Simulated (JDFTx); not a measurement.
# TiSe2 (P-3m1) in JDFTx: band structure with PBEsol

Aim: the band structure of TiSe2 with PBEsol.

The COD entry that gives the cell may itself be a prediction, so a difference from it is no test against experiment.

Program: JDFTx 1.7.0 (patched build). These are calculated values, not measurements. Logs are shortened: lines on timing, memory, paths and dates and some standing lists are left out, and cuts for length are marked. The log counts tension as positive stress, the text compression.

**1. Starting point**

Symmetry: P-3m1, No. 164, trigonal system. Conventional cell: a = 3.536 Å, b = 3.536 Å, c = 6.004 Å, α = 90.00°, β = 90.00°, γ = 120.00°. Around Se (site symmetry 3m) lie 3 Ti at 2.55 Å. Ti (site symmetry -3m) is surrounded by 6 Se at 2.55 Å.

**2. Band structure, PBEsol**

File bands.in:

```
lattice \
    3.5360000000    -1.7680000000     0.0000000000 \
    0.0000000000     3.0622658278     0.0000000000 \
    0.0000000000     0.0000000000     6.0040000000
latt-scale 1.889726124626 1.889726124626 1.889726124626
coords-type Lattice
ion Se     0.6666666667     0.3333333333     0.7448000000 1
ion Se     0.3333333333     0.6666666667     0.2552000000 1
ion Ti     0.0000000000     0.0000000000     0.0000000000 1

ion-species pseudo/Se.upf
ion-species pseudo/Ti.upf
elec-cutoff 43 344
elec-ex-corr gga-PBEsol
elec-smearing Fermi 0.0018374661
elec-n-bands 30
electronic-minimize nIterations 30 energyDiffThreshold 1e-06
davidson-band-ratio 1.3
forces-output-coords Cartesian
include path.kpoints
symmetries none
fix-electron-density run.$VAR

dump-name bands.$VAR
dump End Ecomponents EigStats BandEigs Kpoints Forces
```

File path.kpoints:

```
kpoint +0.0000000000 +0.0000000000 +0.0000000000 0.020000000000
kpoint +0.0833333333 +0.0000000000 +0.0000000000 0.020000000000
kpoint +0.1666666667 +0.0000000000 +0.0000000000 0.020000000000
kpoint +0.2500000000 +0.0000000000 +0.0000000000 0.020000000000
kpoint +0.3333333333 +0.0000000000 +0.0000000000 0.020000000000
kpoint +0.4166666667 +0.0000000000 +0.0000000000 0.020000000000
kpoint +0.5000000000 +0.0000000000 +0.0000000000 0.020000000000
kpoint +0.4444444444 +0.1111111111 +0.0000000000 0.020000000000
kpoint +0.3888888889 +0.2222222222 +0.0000000000 0.020000000000
kpoint +0.3333333333 +0.3333333333 +0.0000000000 0.020000000000
kpoint +0.2916666667 +0.2916666667 +0.0000000000 0.020000000000
kpoint +0.2500000000 +0.2500000000 +0.0000000000 0.020000000000
kpoint +0.2083333333 +0.2083333333 +0.0000000000 0.020000000000
kpoint +0.1666666667 +0.1666666667 +0.0000000000 0.020000000000
kpoint +0.1250000000 +0.1250000000 +0.0000000000 0.020000000000
kpoint +0.0833333333 +0.0833333333 +0.0000000000 0.020000000000
kpoint +0.0416666667 +0.0416666667 +0.0000000000 0.020000000000
kpoint +0.0000000000 +0.0000000000 +0.0000000000 0.020000000000
kpoint +0.0000000000 +0.0000000000 +0.1666666667 0.020000000000
kpoint +0.0000000000 +0.0000000000 +0.3333333333 0.020000000000
kpoint +0.0000000000 +0.0000000000 +0.5000000000 0.020000000000
kpoint +0.0714285714 +0.0000000000 +0.5000000000 0.020000000000
kpoint +0.1428571429 +0.0000000000 +0.5000000000 0.020000000000
kpoint +0.2142857143 +0.0000000000 +0.5000000000 0.020000000000
kpoint +0.2857142857 +0.0000000000 +0.5000000000 0.020000000000
kpoint +0.3571428571 +0.0000000000 +0.5000000000 0.020000000000
kpoint +0.4285714286 +0.0000000000 +0.5000000000 0.020000000000
kpoint +0.5000000000 +0.0000000000 +0.5000000000 0.020000000000
kpoint +0.4583333333 +0.0833333333 +0.5000000000 0.020000000000
kpoint +0.4166666667 +0.1666666667 +0.5000000000 0.020000000000
kpoint +0.3750000000 +0.2500000000 +0.5000000000 0.020000000000
kpoint +0.3333333333 +0.3333333333 +0.5000000000 0.020000000000
kpoint +0.2962962963 +0.2962962963 +0.5000000000 0.020000000000
kpoint +0.2592592593 +0.2592592593 +0.5000000000 0.020000000000
kpoint +0.2222222222 +0.2222222222 +0.5000000000 0.020000000000
kpoint +0.1851851852 +0.1851851852 +0.5000000000 0.020000000000
kpoint +0.1481481481 +0.1481481481 +0.5000000000 0.020000000000
kpoint +0.1111111111 +0.1111111111 +0.5000000000 0.020000000000
kpoint +0.0740740741 +0.0740740741 +0.5000000000 0.020000000000
kpoint +0.0370370370 +0.0370370370 +0.5000000000 0.020000000000
kpoint +0.0000000000 +0.0000000000 +0.5000000000 0.020000000000
kpoint +0.5000000000 +0.0000000000 +0.5000000000 0.020000000000
kpoint +0.5000000000 +0.0000000000 +0.3750000000 0.020000000000
kpoint +0.5000000000 +0.0000000000 +0.2500000000 0.020000000000
kpoint +0.5000000000 +0.0000000000 +0.1250000000 0.020000000000
kpoint +0.5000000000 +0.0000000000 +0.0000000000 0.020000000000
kpoint +0.3333333333 +0.3333333333 +0.0000000000 0.020000000000
kpoint +0.3333333333 +0.3333333333 +0.1666666667 0.020000000000
kpoint +0.3333333333 +0.3333333333 +0.3333333333 0.020000000000
kpoint +0.3333333333 +0.3333333333 +0.5000000000 0.020000000000
```

Potentials or basis: PseudoDojo-SR-PBEsol-0.4.1-standard with smoothed tails.

Run with:

```bash
jdftx -c 1 -i bands.in -o bands.out
```

The log of the run:

```text
*************** JDFTx 1.7.0 (patched build) ***************

Input parsed successfully to the following command list (including defaults):
[... the input with its defaults ...]

---------- Initializing the Grid ----------
R =
[      6.68207     -3.34104            0  ]
[            0      5.78684            0  ]
[            0            0      11.3459  ]
unit cell volume = 438.725
G =
[   0.940305   0.542885         -0  ]
[          0    1.08577          0  ]
[          0         -0   0.553784  ]
Minimum fftbox size, Smin = [  56  56  96  ]
Chosen fftbox size, S = [  56  56  96  ]

---------- Initializing tighter grid for wavefunction operations ----------
R =
[      6.68207     -3.34104            0  ]
[            0      5.78684            0  ]
[            0            0      11.3459  ]
unit cell volume = 438.725
G =
[   0.940305   0.542885         -0  ]
[          0    1.08577          0  ]
[          0         -0   0.553784  ]
Minimum fftbox size, Smin = [  40  40  68  ]
Chosen fftbox size, S = [  40  40  70  ]

---------- Exchange Correlation functional ----------
Initalized PBEsol GGA exchange.
Initalized PBEsol GGA correlation.

---------- Setting up pseudopotentials ----------
Width of ionic core gaussian charges (only for fluid interactions / plotting) set to 0

Reading pseudopotential file 'pseudo/Se.upf':
  'Se' pseudopotential, 'PBESOL' functional
  Generated using ONCVPSP code by D. R. Hamann
  16 valence electrons, 3 orbitals, 6 projectors, 1001 radial grid points, with lMax = 2
    3D    l: 2   occupation: 10.0   eigenvalue: -1.952113
    4S    l: 0   occupation:  2.0   eigenvalue: -0.635470
    4P    l: 1   occupation:  4.0   eigenvalue: -0.239251
  Core radius for overlap checks: 1.83 bohrs.

Reading pseudopotential file 'pseudo/Ti.upf':
  'Ti' pseudopotential, 'PBESOL' functional
  Generated using ONCVPSP code by D. R. Hamann
  12 valence electrons, 4 orbitals, 6 projectors, 1001 radial grid points, with lMax = 2
    3S    l: 0   occupation:  2.0   eigenvalue: -2.295026
    3P    l: 1   occupation:  6.0   eigenvalue: -1.424955
    3D    l: 2   occupation:  2.0   eigenvalue: -0.157121
    4S    l: 0   occupation:  2.0   eigenvalue: -0.164537
  Core radius for overlap checks: 1.61 bohrs.

Initialized 2 species with 3 total atoms.

Folded 50 k-points by 1x1x1 to 50 k-points.

---------- Setting up k-points, bands, fillings ----------
No reducable k-points.
Computing the number of bands and number of electrons
Calculating initial fillings.
nElectrons:  44.000000   nBands: 30   nStates: 50

----- Setting up reduced wavefunction bases (one per k-point) -----
average nbasis = 5904.380 , ideal nbasis = 5908.661

---------- Setting up ewald sum ----------
Optimum gaussian width for ewald sums = 2.524182 bohr.
Real space sum over 1521 unit cells with max indices [  6  6  4  ]
Reciprocal space sum over 2057 terms with max indices [  5  5  8  ]

---------- Allocating electronic variables ----------
Reading n from file 'run.n' ... done
Initializing wave functions:  linear combination of atomic orbitals
Note: number of bands (30) exceeds available atomic orbitals (28)

----------- Band structure minimization -------------
Minimization will be done independently for each quantum number.

---- Minimization of quantum number:     0  [ +0.0000000 +0.0000000 +0.0000000 ]  0.040000000 ----
BandDavidson: Iter:   0  Eband: -0.473476420364698
BandDavidson: Iter:   1  Eband: -0.493909721094433  dEband: -2.043330e-02
BandDavidson: Iter:   2  Eband: -0.497072513035666  dEband: -3.162792e-03
BandDavidson: Iter:   3  Eband: -0.498360849460273  dEband: -1.288336e-03
[... 762 lines of inner loops ...]
BandDavidson: Iter:   9  Eband: -0.507653629364128  dEband: -1.766360e-06
BandDavidson: Iter:  10  Eband: -0.507654504793833  dEband: -8.754297e-07
BandDavidson: Converged (dEband<1.000000e-06)
	FillingsUpdate:  mu: +0.374097966  nElectrons: 44.000000
WARNING: these k-points are no uniform mesh, so that mu and the fillings of partly filled bands are only those of these points: take mu from the calculation that made the density or potential.

Dumping 'bands.eigStats' ...
	eMin: -1.741323 at state 19 ( [ +0.000000 +0.000000 +0.333333 ] spin 0 )
	HOMO: +0.373266 at state 0 ( [ +0.000000 +0.000000 +0.000000 ] spin 0 )
	mu  : +0.374098
	LUMO: +0.374505 at state 24 ( [ +0.285714 +0.000000 +0.500000 ] spin 0 )
	eMax: +0.710025 at state 18 ( [ +0.000000 +0.000000 +0.166667 ] spin 0 )
	HOMO-LUMO gap: +0.001239
	Optical gap  : +0.009752 at state 0 ( [ +0.000000 +0.000000 +0.000000 ] spin 0 )
Done!
[note: mu, HOMO and LUMO in a band run belong to the points of the path alone and aren't those of the crystal]
```

Run time: 92 s. Hardware: 1 thread of AMD EPYC 7R43 (Zen 3), shared host; peak memory 0.22 GiB.

Results:

- Band gap along the path: none (metal or under the smearing width)

Levels at the corners of the path, in eV from the Fermi level:
```
point  band 19  band 20  band 21  band 22  band 23  band 24  band 25  band 26
    Γ    -2.31     0.19     0.45     0.45     0.47     0.47     0.63     3.34
    M    -2.77    -2.73    -2.28    -1.40     0.08     1.36     1.74     3.21
    K    -3.99    -2.58    -2.58    -2.40     1.09     1.63     1.63     2.60
    Γ    -2.31     0.19     0.45     0.45     0.47     0.47     0.63     3.34
    A    -2.26    -2.26     0.25     0.25     0.44     0.44     1.21     3.67
    L    -2.71    -2.50    -1.21    -1.00    -0.19     1.36     1.71     3.13
    H    -3.83    -3.16    -2.07    -2.07     1.10     1.25     1.25     3.44
    A    -2.26    -2.26     0.25     0.25     0.44     0.44     1.21     3.67
    L    -2.71    -2.50    -1.21    -1.00    -0.19     1.36     1.71     3.13
    M    -2.77    -2.73    -2.28    -1.40     0.08     1.36     1.74     3.21
    K    -3.99    -2.58    -2.58    -2.40     1.09     1.63     1.63     2.60
    H    -3.83    -3.16    -2.07    -2.07     1.10     1.25     1.25     3.44
```
